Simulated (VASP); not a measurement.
A run of VASP 6.6.1:

INCAR

```
PREC = Accurate
ENCUT = 520
EDIFF = 1E-7
ISMEAR = -1
SIGMA = 0.05
LREAL = F
LASPH = T
NELM = 150
ALGO = Normal
ISIF = 2
LWAVE = F
LCHARG = F
ISPIN = 2
MAGMOM = 0.6 1
LORBIT = 11
LMAXMIX = 4
GGA = PE
NBANDS = 22
```

Contents of KPOINTS:

```
Automatic mesh
0
Gamma
  12 12 7
```

The input POSCAR:

```
CuNi
1.0
    2.4715642062      0.0000000000      0.0000000000
   -1.2357821031      2.1404373897      0.0000000000
    0.0000000000      0.0000000000      4.0999737000
Cu Ni
1 1
Direct
   -0.0112500000     -0.0055900000      0.4989800000
    0.6658740000      0.3344060000      0.0102180000
```

Potentials or basis: VASP PAW PBE potentials, release 64 (Cu, Ni).

Run with:

```bash
$ cat potpaw_PBE.64/Cu/POTCAR potpaw_PBE.64/Ni/POTCAR > POTCAR
$ mpirun -np 1 vasp_std > vasp.out
```

Hardware: 1 thread of Intel(R) Xeon(R) Platinum 8488C (Sapphire Rapids), with other jobs on the host.

Problem. How long does it take, and how much memory?

Solution. It took 6.4 min on 1 thread of Intel(R) Xeon(R) Platinum 8488C (Sapphire Rapids), with other jobs on the host, peak memory 0.45 GiB. Counts: scf iterations 17, k points 506.
